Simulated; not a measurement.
**Trial inputs on Ca**

All trials start from this input:

```yaml
crystal:
  lattice:
    - [-2.2052049036, 2.2052049036, 2.19611481]
    - [2.2052049036, -2.2052049036, 2.19611481]
    - [2.2052049036, 2.2052049036, -2.19611481]
  atoms:
    - { symbol: Ca, position: [0.5, 0.5, 0.0] }
basis:
  ecutwfc: 420
kpoints:
  mp_grid: { grid: [6, 6, 6] }
hamiltonian:
  xc: pbe
scf:
  occupations: { method: gaussian, width: 0.1 }
output:
  forces: true
  stress: true
  eigenvalues: true
```

Command:

```bash
dft run input.yaml --threads 1 --pin off --max-ram 1331MiB --backend cpu --events-out ev --progress --plain --runs-dir out
```

The run converges in 6 SCF iterations on 30 irreducible k-points: pressure -0.15 GPa, no gap.

These settings were drawn at random to show what each does; none of the numbers is a converged property of the crystal. Each trial's input is given as a difference from the reference's; energies are extrapolated to zero smearing where there is one, and pressure is positive in compression.

Question: Trial 1:

```diff
 basis:
-  ecutwfc: 420
+  ecutwfc: 390
 hamiltonian:
+  dispersion: rvv10
 scf:
+  n_extra_bands: 3
+  max_iter: 96
```

What happens?

Answer: The program refuses the input:

```text
Error: inconsistent input (hamiltonian.dispersion, hamiltonian.xc): `dispersion: rvv10` has no transferable b for PBE exchange — Sabatini et al. (2013) fitted b=6.3 to rPW86, and the PBE refits of Peng & Perdew (2017) are task-dependent (b=6.6 S22 / b=10.0 layered). Use `xc: {exchange: rpw86 …
```

Next try, with these keys changed back:

```diff
 hamiltonian:
-  dispersion: rvv10
```

The run converges in 6 SCF iterations on 30 irreducible k-points: energy 0.17 meV per atom above the reference, pressure -0.15 GPa, no gap. It warns that the cutoff lies under the recommended one, 420 eV for these potentials.

Question: Trial 2:

```diff
 kpoints:
-  mp_grid: { grid: [6, 6, 6] }
+  mp_grid: { grid: [4, 4, 4] }
 hamiltonian:
+  dispersion: d3bjatm
 scf:
-  occupations: { method: gaussian, width: 0.1 }
+  occupations: { method: tetrahedron_uncorrected }
+  algorithm: direct_min
+  max_iter: 100
```

How does this run end?

Answer: The program refuses the input:

```text
Error: inconsistent input (scf.algorithm, scf.occupations.method): direct minimisation with tetrahedron occupations — the free energy that is minimised is that of smeared or fixed occupations, and a tetrahedron fill has neither; use a smearing scheme or fixed occupations, or the default algorithm without scf.convergence.dm_fallback
```

Next try, with these keys changed back:

```diff
 scf:
-  algorithm: direct_min
```

The run converges in 6 SCF iterations on 13 irreducible k-points: pressure -1.32 GPa, no gap. It warns that the printed bands weren't solved further after the SCF.

Question: Trial 3 (the one atom moved, which only shifts the crystal as a whole):

```diff
 crystal:
   atoms:
-    - { symbol: Ca, position: [0.5, 0.5, 0.0] }
+    - { symbol: Ca, position: [1.058, 0.887, 0.123] }
 hamiltonian:
+  dispersion: d3bj
 scf:
+  n_extra_bands: 3
+  mixing: { algorithm: anderson, ndim: 20, preconditioner: kerker, q_tf: 0.68 }
+  initial_density: { chi_scale: 0, normalization: atom }
+  max_iter: 59
```

What happens?

Answer: The run converges in 6 SCF iterations on 30 irreducible k-points: pressure -0.97 GPa, no gap.

Question: Trial 4 (volume scaled):

```diff
 crystal:
   lattice:
-    - [-2.2052049036, 2.2052049036, 2.19611481]
-    - [2.2052049036, -2.2052049036, 2.19611481]
-    - [2.2052049036, 2.2052049036, -2.19611481]
+    - [-2.1211869752, 2.1211869752, 2.1124432126]
+    - [2.1211869752, -2.1211869752, 2.1124432126]
+    - [2.1211869752, 2.1211869752, -2.1124432126]
 basis:
-  ecutwfc: 420
+  ecutwfc: "11 Ha"
 kpoints:
-  mp_grid: { grid: [6, 6, 6] }
+  mp_grid: { grid: [1, 6, 7] }
 hamiltonian:
+  dispersion: d4
 scf:
+  mixing: { beta: 0.33 }
+  initial_density: { chi_scale: 0, normalization: atom }
+  max_iter: 57
```

What happens?

Answer: The run converges in 6 SCF iterations on 22 irreducible k-points: pressure 1.28 GPa. It warns that the cutoff lies under the recommended one, 420 eV for these potentials; that the mesh lowers the symmetry.

Question: Trial 5:

```diff
 basis:
+  xc_grid: 3
 kpoints:
-  mp_grid: { grid: [6, 6, 6] }
+  mp_grid: { grid: [4, 4, 4] }
```

What does the program give?

Answer: The run converges in 6 SCF iterations on 13 irreducible k-points: energy 20.8 meV per atom above the reference, pressure -0.19 GPa, no gap.

Question: Trial 6 (volume scaled):

```diff
 crystal:
   lattice:
-    - [-2.2052049036, 2.2052049036, 2.19611481]
-    - [2.2052049036, -2.2052049036, 2.19611481]
-    - [2.2052049036, 2.2052049036, -2.19611481]
+    - [-2.2555036908, 2.2555036908, 2.2462062601]
+    - [2.2555036908, -2.2555036908, 2.2462062601]
+    - [2.2555036908, 2.2555036908, -2.2462062601]
 scf:
+  eigensolver: { mixed_precision: false }
+  max_iter: 54
```

How does this run end?

Answer: The run converges in 6 SCF iterations on 30 irreducible k-points: energy 11.5 meV per atom above the reference, pressure -1.12 GPa, no gap.

Question: Trial 7:

```diff
 basis:
-  ecutwfc: 420
+  ecutwfc: 200
```

What does the program give?

Answer: The run converges in 6 SCF iterations on 30 irreducible k-points: energy 1.33 eV per atom above the reference, pressure 0.13 GPa (unreliable at so low a cutoff), no gap. It warns that the cutoff lies under the recommended one, 420 eV for these potentials.

Question: Trial 8:

```diff
 kpoints:
-  mp_grid: { grid: [6, 6, 6] }
+  mp_grid: { grid: [1, 1, 1] }
 scf:
-  occupations: { method: gaussian, width: 0.1 }
+  occupations: { method: cold, width: 0.32 }
+  n_extra_bands: 30
```

What does the program give?

Answer: The run converges in 6 SCF iterations on 1 irreducible k-point: energy 5.03 eV per atom below the reference, pressure -7.09 GPa, gap on the sampled k-points 6.09 eV (the reference is a metal, so it comes from the sampling or the changed settings).

Question: Trial 9 (the one atom moved, which only shifts the crystal as a whole):

```diff
 crystal:
   atoms:
-    - { symbol: Ca, position: [0.5, 0.5, 0.0] }
+    - { symbol: Ca, position: [0.5366712306, 0.4914691268, 0.063288501] }
 basis:
+  xc_grid: 4
 kpoints:
-  mp_grid: { grid: [6, 6, 6] }
+  mp_grid: { kspacing: 1.4 }
 hamiltonian:
+  dispersion: d4
```

What happens?

Answer: The run converges in 6 SCF iterations on 4 irreducible k-points: pressure -2.26 GPa, no gap.

Question: Trial 10:

```diff
 hamiltonian:
-  xc: pbe
+  xc: pbesol
 scf:
-  occupations: { method: gaussian, width: 0.1 }
+  occupations: { method: cold }
```

How does this run end?

Answer: The run converges in 5 SCF iterations on 30 irreducible k-points: pressure -0.76 GPa, no gap.

Wall-clock times, where recorded: PBE single point (6 runs), 1.4 to 5.9 s each; PBE+D3(BJ)+ATM single point, 2.5 s; PBEsol single point, 2.8 s; PBE+D3(BJ) single point, 3 s; PBE+D4 single point (2 runs), 2.2 to 5 s each. They ran on one thread (processor not recorded). This isn't a like-for-like benchmark. The program was a development build.
